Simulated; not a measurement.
# TiAg (P4/nmm): equation of state

How stiff is TiAg in PBE, and what volume does it want? The cell is scaled to several volumes.

Everything below comes from runs of the program. Logs are shortened: lines on timing, memory, paths and dates and some standing lists are left out, and cuts for length are marked.

**1. Starting point**

It takes space group P4/nmm (No. 129, tetragonal). Conventional cell: a = 2.904 Å, b = 2.904 Å, c = 8.133 Å, α = 90.00°, β = 90.00°, γ = 90.00°. Around Ag (site symmetry 4mm) lie 8 Ag at 2.90 to 2.91 Å and 4 Ti at 2.93 Å. Ti (site symmetry 4mm) is surrounded by 8 Ti at 2.79 to 2.90 Å and 4 Ag at 2.93 Å.

The cell comes from a database or a generator and needn't be the stable form of this composition.

**2. Single point, PBE, 16.12 Å³/atom (volume scaled by 0.94)**

Input file input.yaml:

```yaml
crystal:
  lattice:
    - [2.8445340836, 0.0, 0.0]
    - [0.0, 2.8445340836, 0.0]
    - [0.0, 0.0, 7.9666828165]
  atoms:
    - { symbol: Ag, position: [0.5, 0.0, 0.6267486] }
    - { symbol: Ag, position: [0.0, 0.5, 0.3732514] }
    - { symbol: Ti, position: [0.5, 0.0, 0.116512] }
    - { symbol: Ti, position: [0.0, 0.5, 0.883488] }
hamiltonian:
  xc: pbe
  pseudopotentials: { kind: paw }
kpoints:
  mp_grid: { grid: [9, 9, 4] }
scf:
  occupations: { method: fermi_dirac, width: 0.05 }
output:
  forces: true
  stress: true
  eigenvalues: true
```

Potentials or basis: built-in PAW.

The run is started by

```bash
> dft run input.yaml --threads 2 --pin off --max-ram 5120MiB --backend cpu --events-out ev --progress --plain --runs-dir out
```

Log:

```text
Warning: RAYON_NUM_THREADS=2 ignored (pool sized by the plan → 2); use --threads N
Engine: dft, aarch64-unknown-linux-gnu
Pseudopotentials: kind: paw
Pseudopotential: Ag, paw, valence charge 19, recommended cutoff 420 eV (normal), Ag.paw
Pseudopotential: Ti, paw, valence charge 12, recommended cutoff 420 eV (normal), Ti.paw
Functional definition: PBE
  parameter kappa = 0.804
  parameter beta = 0.06672455060314922
  exchange = pbe_x(kappa = kappa, mu = beta*pi^2/3)
  correlation = pbe_c(beta = beta)
Crystal: 4 atoms, lattice volume = 64.461 Å³
Basis set: ecut = 420 eV, 1263 PW (Γ), exchange–correlation on 40×40×108 points (8 copies of the dense FFT grid, shifted against one another)
Bands: 38, of which v1, the nominal top of the filled ones, is band 31 counted from 1 (30 counted from 0)
Symmetry: 16 space group operations
Space group: P4/nmm (ITA 129), of the structure as read, at distance tolerance 4.0e-5 Å
k-points: 45 of 324
Non-local potential: Ag, projectors of the file, l = 0: 3, l = 1: 2, l = 2: 2, l = 3: 1
Non-local potential: Ti, projectors of the file, l = 0: 3, l = 1: 2, l = 2: 3, l = 3: 1
PAW form: soft (Blöchl's): semilocal exchange-correlation on the pseudo side does not see the compensation charge
PAW one-centre angular grid: Ag, 590 points (default); XC on 64 Gauss nodes
PAW one-centre angular grid: Ti, 590 points (default); XC on 64 Gauss nodes
Initial density: superposition of atomic densities (neutral atoms: chi_scale 0, normalization atom), corrected by the library's trained network
Initial wavefunctions: pseudopotential atomic-orbital guess
Functional: x = pbe(κ = 0.804, μ = 0.2195149727645171), c = pbe(β = 0.06672455060314922)
SCF iter   1: F=—  HF=-20180.582130 eV  |F-HF|=—  |Δ(HF+E_count)|=         —  Δρ=6.44e-3  dr2=4.55e-2  ethr=1.77e-3  ⟨swp⟩=3.6  Hψ=5201  notcnv=0
preconditioner: auto → Kerker (q_TF=auto, 2.711 Å⁻¹)  [metal: Δε(μ)=0.010 eV  Ē_g=5.803 eV  σ=0.050 eV  W_gap=0.05  n_scr=18 (ndim 8)  ℏωp=25.3 eV  f_vac=0.000  D(μ)=1.34/eV (n_scr^D=4)]
SCF iter   2: F=—  HF=-20180.581909 eV  |F-HF|=—  |Δ(HF+E_count)|=   2.21e-4  Δρ=3.79e-3  dr2=2.17e-2  ethr=7.34e-5  ⟨swp⟩=1.0  Hψ=2071  notcnv=0  defer=1
SCF iter   3: F=—  HF=-20180.580686 eV  |F-HF|=—  |Δ(HF+E_count)|=   1.22e-3  Δρ=6.07e-4  dr2=1.60e-3  ethr=3.49e-5  ⟨swp⟩=1.4  Hψ=1741  notcnv=0  defer=1
SCF iter   4: F=—  HF=-20180.580510 eV  |F-HF|=—  |Δ(HF+E_count)|=   1.76e-4  Δρ=2.98e-4  dr2=8.52e-5  ethr=2.59e-6  ⟨swp⟩=1.9  Hψ=1803  notcnv=0  defer=1
SCF iter   5: F=—  HF=-20180.580447 eV  |F-HF|=—  |Δ(HF+E_count)|=   6.31e-5  Δρ=6.82e-5  dr2=5.36e-6  ethr=1.37e-7  ⟨swp⟩=2.1  Hψ=2200  notcnv=0  defer=1
SCF iter   6: F=—  HF=-20180.580447 eV  |F-HF|=—  |Δ(HF+E_count)|=   8.67e-8  Δρ=2.37e-5  dr2=2.74e-7  ethr=8.65e-9  ⟨swp⟩=2.3  Hψ=2244  notcnv=0  defer=1
SCF iter   7: F=-20180.580447 eV  HF=-20180.580447 eV  |F-HF|=5.96e-9  |Δ(HF+E_count)|=   5.36e-8  Δρ=6.93e-6  dr2=2.50e-8  ethr=1.61e-10  ⟨swp⟩=5.0  Hψ=5578  notcnv=0
SCF 1 converged in 7 iterations: F = -20180.580447 eV  dr2 = 2.50e-8
SCF converged after 7 iterations
Free energy (F): -20180.580447 eV
Harris-Foulkes:  -20180.580447 eV  (|F-HF|=5.96e-9)
Internal energy: -20180.569350 eV  (E = F + TS)
E sigma→0 (E₀):  -20180.574898 eV
Entropy (-TS):   -0.011097 eV (-2.774 meV/atom)
Fermi energy:    16.822447 eV
--- Per-component energies (eV) ---
  E_band       = -745.169044
  E_kinetic    = 1604.551673
  E_local      = -6505.004545  (includes V_loc(G=0)·N_el)
  E_nonlocal   = 173.191991
  E_hartree    = 2931.107840
  E_xc         = -568.174250
  E_vxc        = -718.474459  (∫ρ·V_xc dr)
  E_paw        = -9897.125566  (= ΣΔE_a)
  E_vpaw       = -1161.657971  (= ΣTr[D̂ρ^β])
  E_aug_tail   = 0.000887  (compensation charges beyond the density's cutoff)
  E_ewald      = -7919.117380
  E_smearing   = -0.011097  (= −TS)
  E_closure    = -0.000000  (closes the sum)
  Σ components = -20180.580447   (vs F -20180.580447, Δ=0.00e0)
--- Forces (eV/Å), atoms counted from 1 ---
  atom   1  Ag     0.00000000     0.00000000     0.10684629
  atom   2  Ag     0.00000000     0.00000000    -0.10684629
  atom   3  Ti     0.00000000     0.00000000    -0.03511024
  atom   4  Ti     0.00000000     0.00000000     0.03511024
  max |Σ_I F_I| component: 1.39e-17 eV/Å
--- Stress (GPa, compression-positive) ---
       10.128996       0.000000       0.000000
        0.000000      10.128996       0.000000
        0.000000       0.000000      10.902116
  P = ⅓ Tr σ = 10.3867 GPa (103.867 kbar)
--- Band table (eV; the first three rows and the last of 45) ---
  k-point 0: bands = ["-75.7596", "-75.7456", "-39.9927", "-39.8329", "-39.2626", "-39.1843", "-39.1843", "-39.1711", "-39.1478", "-39.1478", "-16.4208", "-16.0639", "-16.0639", "-15.9499", "-15.8439", "-15.8439", "9.0075", "10.0297", "10.1461", "10.9323", "11.3252", "11.8407", "11.8407", "12.1877", "12.7352", "12.8936", "12.8936", "13.1390", "13.1604", "15.1765", "15.6977", "16.9770", "18.0752", "18.0752", "18.4681", "19.4075", "19.6074", "19.9215"]
  k-point 1: bands = ["-75.7596", "-75.7456", "-39.9926", "-39.8332", "-39.2622", "-39.1843", "-39.1843", "-39.1714", "-39.1478", "-39.1478", "-16.4207", "-16.0639", "-16.0639", "-15.9500", "-15.8440", "-15.8440", "9.1105", "10.0217", "10.1485", "10.9283", "11.1185", "11.8129", "11.8415", "11.8415", "12.7353", "12.8916", "12.8916", "13.1388", "13.8470", "15.1852", "15.8304", "16.9685", "18.1014", "18.1014", "18.1035", "19.3694", "19.4081", "19.8764"]
  k-point 2: bands = ["-75.7596", "-75.7456", "-39.9924", "-39.8334", "-39.2618", "-39.1843", "-39.1843", "-39.1717", "-39.1478", "-39.1478", "-16.4207", "-16.0639", "-16.0639", "-15.9501", "-15.8440", "-15.8440", "9.2427", "9.9976", "10.1508", "10.8549", "10.9243", "11.6840", "11.8422", "11.8422", "12.7355", "12.8895", "12.8895", "13.1386", "14.3373", "15.1939", "16.1358", "16.9599", "17.4877", "18.1288", "18.1288", "19.2407", "19.4087", "19.8305"]
  k-point 44: bands = ["-75.7389", "-75.7385", "-39.8092", "-39.8043", "-39.2831", "-39.2831", "-39.2333", "-39.2296", "-39.2026", "-39.1982", "-16.5054", "-16.5029", "-16.1882", "-16.1498", "-16.0889", "-16.0518", "10.2158", "10.2191", "10.4157", "10.4189", "11.9257", "11.9704", "12.3427", "12.3446", "13.4189", "13.5409", "14.9879", "15.0477", "15.7949", "15.8541", "16.6913", "17.2979", "19.4058", "19.4613", "19.9663", "20.4522", "20.6089", "21.0305"]
```

It took 2.6 s on 2 threads of Arm Neoverse V1, shared host; peak memory 0.38 GiB.

Results:

- Free energy: -20180.5804 eV
- Pressure: 10.4 GPa
- Largest force: 0.107 eV/Å
- Band gap on the k mesh: none (metal or under the smearing width)

**3. Single point, PBE, 16.46 Å³/atom (volume scaled by 0.96)**

Edit input.yaml of step 2 so:

```diff
@@ -2,5 +2,5 @@
   lattice:
-    - [2.8445340836, 0.0, 0.0]
-    - [0.0, 2.8445340836, 0.0]
-    - [0.0, 0.0, 7.9666828165]
+    - [2.8645666738, 0.0, 0.0]
+    - [0.0, 2.8645666738, 0.0]
+    - [0.0, 0.0, 8.0227880652]
   atoms:
```

Potentials or basis: built-in PAW.

The run is started by

```bash
> dft run input.yaml --threads 2 --pin off --max-ram 5120MiB --backend cpu --events-out ev --progress --plain --runs-dir out
```

Log:

```text
Warning: RAYON_NUM_THREADS=2 ignored (pool sized by the plan → 2); use --threads N
[... 9 set-up lines as earlier in the session ...]
Crystal: 4 atoms, lattice volume = 65.833 Å³
Basis set: ecut = 420 eV, 1279 PW (Γ), exchange–correlation on 40×40×108 points (8 copies of the dense FFT grid, shifted against one another)
Bands: 38, of which v1, the nominal top of the filled ones, is band 31 counted from 1 (30 counted from 0)
[... 2 set-up lines as earlier in the session ...]
k-points: 45 of 324
[... 8 set-up lines as earlier in the session ...]
SCF iter   1: F=—  HF=-20180.656539 eV  |F-HF|=—  |Δ(HF+E_count)|=         —  Δρ=6.18e-3  dr2=3.68e-2  ethr=1.77e-3  ⟨swp⟩=3.5  Hψ=5195  notcnv=0
preconditioner: auto → Kerker (q_TF=auto, 2.701 Å⁻¹)  [metal: Δε(μ)=0.004 eV  Ē_g=5.700 eV  σ=0.050 eV  W_gap=0.02  n_scr=26 (ndim 8)  ℏωp=25.1 eV  f_vac=0.000  D(μ)=1.36/eV (n_scr^D=4)]
SCF iter   2: F=—  HF=-20180.656792 eV  |F-HF|=—  |Δ(HF+E_count)|=   2.52e-4  Δρ=3.64e-3  dr2=1.72e-2  ethr=5.94e-5  ⟨swp⟩=1.0  Hψ=2071  notcnv=0  defer=1
SCF iter   3: F=—  HF=-20180.656042 eV  |F-HF|=—  |Δ(HF+E_count)|=   7.50e-4  Δρ=5.63e-4  dr2=1.33e-3  ethr=2.77e-5  ⟨swp⟩=1.4  Hψ=1749  notcnv=0  defer=1
SCF iter   4: F=—  HF=-20180.655901 eV  |F-HF|=—  |Δ(HF+E_count)|=   1.41e-4  Δρ=2.73e-4  dr2=8.09e-5  ethr=2.14e-6  ⟨swp⟩=1.9  Hψ=1803  notcnv=0  defer=1
SCF iter   5: F=—  HF=-20180.655845 eV  |F-HF|=—  |Δ(HF+E_count)|=   5.54e-5  Δρ=6.63e-5  dr2=5.34e-6  ethr=1.31e-7  ⟨swp⟩=2.1  Hψ=2271  notcnv=0  defer=1
SCF iter   6: F=—  HF=-20180.655846 eV  |F-HF|=—  |Δ(HF+E_count)|=   7.24e-8  Δρ=2.47e-5  dr2=3.26e-7  ethr=8.61e-9  ⟨swp⟩=2.1  Hψ=2340  notcnv=0  defer=1
SCF iter   7: F=-20180.655845 eV  HF=-20180.655845 eV  |F-HF|=4.85e-9  |Δ(HF+E_count)|=   6.98e-8  Δρ=6.69e-6  dr2=2.54e-8  ethr=1.61e-10  ⟨swp⟩=5.0  Hψ=5632  notcnv=0
SCF 1 converged in 7 iterations: F = -20180.655845 eV  dr2 = 2.54e-8
SCF converged after 7 iterations
Free energy (F): -20180.655845 eV
Harris-Foulkes:  -20180.655845 eV  (|F-HF|=4.85e-9)
Internal energy: -20180.644471 eV  (E = F + TS)
E sigma→0 (E₀):  -20180.650158 eV
Entropy (-TS):   -0.011375 eV (-2.844 meV/atom)
Fermi energy:    16.395608 eV
--- Per-component energies (eV) ---
  E_band       = -769.427283
  E_kinetic    = 1602.623082
  E_local      = -6590.354666  (includes V_loc(G=0)·N_el)
  E_nonlocal   = 173.291691
  E_hartree    = 2961.996289
  E_xc         = -567.406568
  E_vxc        = -717.420255  (∫ρ·V_xc dr)
  E_paw        = -9897.058061  (= ΣΔE_a)
  E_vpaw       = -1161.567043  (= ΣTr[D̂ρ^β])
  E_aug_tail   = 0.000888  (compensation charges beyond the density's cutoff)
  E_ewald      = -7863.737125
  E_smearing   = -0.011375  (= −TS)
  E_closure    = -0.000000  (closes the sum)
  Σ components = -20180.655845   (vs F -20180.655845, Δ=0.00e0)
--- Forces (eV/Å), atoms counted from 1 ---
  atom   1  Ag     0.00000000     0.00000000     0.10533202
  atom   2  Ag     0.00000000     0.00000000    -0.10533202
  atom   3  Ti     0.00000000     0.00000000    -0.08263733
  atom   4  Ti     0.00000000     0.00000000     0.08263733
  max |Σ_I F_I| component: 1.39e-17 eV/Å
--- Stress (GPa, compression-positive) ---
        7.058336       0.000000       0.000000
        0.000000       7.058336       0.000000
        0.000000       0.000000       7.736235
  P = ⅓ Tr σ = 7.2843 GPa (72.843 kbar)
--- Band table (eV; the first three rows and the last of 45) ---
  k-point 0: bands = ["-76.1190", "-76.1065", "-40.4602", "-40.3129", "-39.6194", "-39.5465", "-39.5465", "-39.5352", "-39.5128", "-39.5128", "-16.8746", "-16.5421", "-16.5421", "-16.4327", "-16.3355", "-16.3355", "8.7132", "9.7422", "9.8554", "10.6140", "10.9732", "11.4890", "11.4890", "11.8163", "12.3508", "12.5039", "12.5039", "12.7400", "12.7568", "14.7967", "15.2967", "16.5499", "17.6163", "17.6163", "18.0103", "18.9100", "19.1041", "19.4098"]
  k-point 1: bands = ["-76.1190", "-76.1065", "-40.4601", "-40.3131", "-39.6192", "-39.5465", "-39.5465", "-39.5354", "-39.5128", "-39.5128", "-16.8745", "-16.5421", "-16.5421", "-16.4328", "-16.3355", "-16.3355", "8.8175", "9.7326", "9.8577", "10.6102", "10.7551", "11.4575", "11.4896", "11.4896", "12.3510", "12.5021", "12.5021", "12.7398", "13.4468", "14.8048", "15.4109", "16.5420", "17.6409", "17.6409", "17.6529", "18.8684", "18.9106", "19.3675"]
  k-point 2: bands = ["-76.1190", "-76.1065", "-40.4600", "-40.3132", "-39.6189", "-39.5465", "-39.5465", "-39.5356", "-39.5128", "-39.5128", "-16.8745", "-16.5421", "-16.5421", "-16.4329", "-16.3355", "-16.3355", "8.9533", "9.7043", "9.8599", "10.4867", "10.6064", "11.3384", "11.4903", "11.4903", "12.3511", "12.5003", "12.5003", "12.7396", "13.9491", "14.8129", "15.6746", "16.5341", "17.0585", "17.6666", "17.6666", "18.7437", "18.9112", "19.3245"]
  k-point 44: bands = ["-76.1004", "-76.1000", "-40.2921", "-40.2876", "-39.6375", "-39.6375", "-39.5917", "-39.5882", "-39.5637", "-39.5596", "-16.9546", "-16.9522", "-16.6574", "-16.6216", "-16.5641", "-16.5296", "9.9236", "9.9271", "10.1145", "10.1175", "11.5743", "11.6181", "11.9818", "11.9840", "13.0129", "13.1284", "14.5915", "14.6515", "15.3813", "15.4394", "16.2786", "16.8702", "18.9094", "18.9633", "19.4476", "19.9239", "20.0759", "20.5093"]
```

It took 2.6 s on 2 threads of Arm Neoverse V1, shared host; peak memory 0.38 GiB.

Results:

| Property | Result |
| --- | --- |
| Free energy | -20180.6558 eV |
| Pressure | 7.3 GPa |
| Largest force | 0.105 eV/Å |
| Band gap on the k mesh | none (metal or under the smearing width) |

**4. Single point, PBE, 16.80 Å³/atom (volume scaled by 0.98)**

Edit input.yaml of step 3 so:

```diff
@@ -2,5 +2,5 @@
   lattice:
-    - [2.8645666738, 0.0, 0.0]
-    - [0.0, 2.8645666738, 0.0]
-    - [0.0, 0.0, 8.0227880652]
+    - [2.8843229304, 0.0, 0.0]
+    - [0.0, 2.8843229304, 0.0]
+    - [0.0, 0.0, 8.0781193865]
   atoms:
```

The run is started by

```bash
> dft run input.yaml --threads 2 --pin off --max-ram 5120MiB --backend cpu --events-out ev --progress --plain --runs-dir out
```

It took 2.7 s on 2 threads of Arm Neoverse V1, shared host; peak memory 0.39 GiB.

Results (log left out):

```
Free energy            : -20180.7061 eV
Pressure               : 4.5 GPa
Largest force          : 0.130 eV/Å
Band gap on the k mesh : none (metal or under the smearing width)
```

**5. Single point, PBE, 17.14 Å³/atom**

Edit input.yaml of step 4 so:

```diff
@@ -2,5 +2,5 @@
   lattice:
-    - [2.8843229304, 0.0, 0.0]
-    - [0.0, 2.8843229304, 0.0]
-    - [0.0, 0.0, 8.0781193865]
+    - [2.90381219, 0.0, 0.0]
+    - [0.0, 2.90381219, 0.0]
+    - [0.0, 0.0, 8.13270293]
   atoms:
```

The run is started by

```bash
> dft run input.yaml --threads 2 --pin off --max-ram 5120MiB --backend cpu --events-out ev --progress --plain --runs-dir out
```

It took 2.8 s on 2 threads of Arm Neoverse V1, shared host; peak memory 0.39 GiB.

The run converged. Its results:

```
Free energy            : -20180.7339 eV
Pressure               : 2.0 GPa
Largest force          : 0.176 eV/Å
Band gap on the k mesh : none (metal or under the smearing width)
```

**6. Single point, PBE, 17.49 Å³/atom (volume scaled by 1.02)**

Edit input.yaml of step 5 so:

```diff
@@ -2,5 +2,5 @@
   lattice:
-    - [2.90381219, 0.0, 0.0]
-    - [0.0, 2.90381219, 0.0]
-    - [0.0, 0.0, 8.13270293]
+    - [2.9230432948, 0.0, 0.0]
+    - [0.0, 2.9230432948, 0.0]
+    - [0.0, 0.0, 8.1865634594]
   atoms:
```

Potentials or basis: built-in PAW.

The run is started by

```bash
> dft run input.yaml --threads 2 --pin off --max-ram 5120MiB --backend cpu --events-out ev --progress --plain --runs-dir out
```

Wall time 2.8 s (2 threads of Arm Neoverse V1, shared host); peak memory 0.39 GiB.

The run converged. Its results:

```
Free energy            : -20180.7416 eV
Pressure               : -0.2 GPa
Largest force          : 0.221 eV/Å
Band gap on the k mesh : none (metal or under the smearing width)
```

**7. Single point, PBE, 17.83 Å³/atom (volume scaled by 1.04)**

Edit input.yaml of step 6 so:

```diff
@@ -2,5 +2,5 @@
   lattice:
-    - [2.9230432948, 0.0, 0.0]
-    - [0.0, 2.9230432948, 0.0]
-    - [0.0, 0.0, 8.1865634594]
+    - [2.9420246272, 0.0, 0.0]
+    - [0.0, 2.9420246272, 0.0]
+    - [0.0, 0.0, 8.239724452]
   atoms:
```

The run is started by

```bash
> dft run input.yaml --threads 2 --pin off --max-ram 5120MiB --backend cpu --events-out ev --progress --plain --runs-dir out
```

It took 2.9 s on 2 threads of Arm Neoverse V1, shared host; peak memory 0.39 GiB.

It converged, with:

| Quantity | Value |
| --- | --- |
| Free energy | -20180.7313 eV |
| Pressure | -2.2 GPa |
| Largest force | 0.264 eV/Å |
| Band gap on the k mesh | none (metal or under the smearing width) |

**8. Single point, PBE, 18.17 Å³/atom (volume scaled by 1.06)**

Edit input.yaml of step 7 so:

```diff
@@ -2,5 +2,5 @@
   lattice:
-    - [2.9420246272, 0.0, 0.0]
-    - [0.0, 2.9420246272, 0.0]
-    - [0.0, 0.0, 8.239724452]
+    - [2.9607641428, 0.0, 0.0]
+    - [0.0, 2.9607641428, 0.0]
+    - [0.0, 0.0, 8.2922081884]
   atoms:
```

The run is started by

```bash
> dft run input.yaml --threads 2 --pin off --max-ram 5120MiB --backend cpu --events-out ev --progress --plain --runs-dir out
```

Wall time 2.8 s (2 threads of Arm Neoverse V1, shared host); peak memory 0.39 GiB.

Results (log left out):

| Quantity | Value |
| --- | --- |
| Free energy | -20180.7049 eV |
| Pressure | -4.0 GPa |
| Largest force | 0.307 eV/Å |
| Band gap on the k mesh | none (metal or under the smearing width) |

**9. Equation of state, PBE**

Potentials or basis: built-in PAW.

No new run: the results of the series are fitted here.

Results:

```
Equilibrium volume                        : 17.46 Å³/atom
Bulk modulus at fixed shape and positions : 108 GPa
Pressure derivative of the bulk modulus   : 4.7
```

Energy against volume, from the lowest point:
| volume (Å³/atom) | energy (meV/atom) |
| --- | --- |
| 16.115 | 40.28 |
| 16.458 | 21.43 |
| 16.801 | 8.87 |
| 17.144 | 1.92 |
| 17.487 | 0.00 |
| 17.830 | 2.58 |
| 18.173 | 9.17 |

Caveat: the cell was scaled at fixed shape and fractional positions, which overstates the stiffness of a crystal with free parameters, most of all of layers and chains.
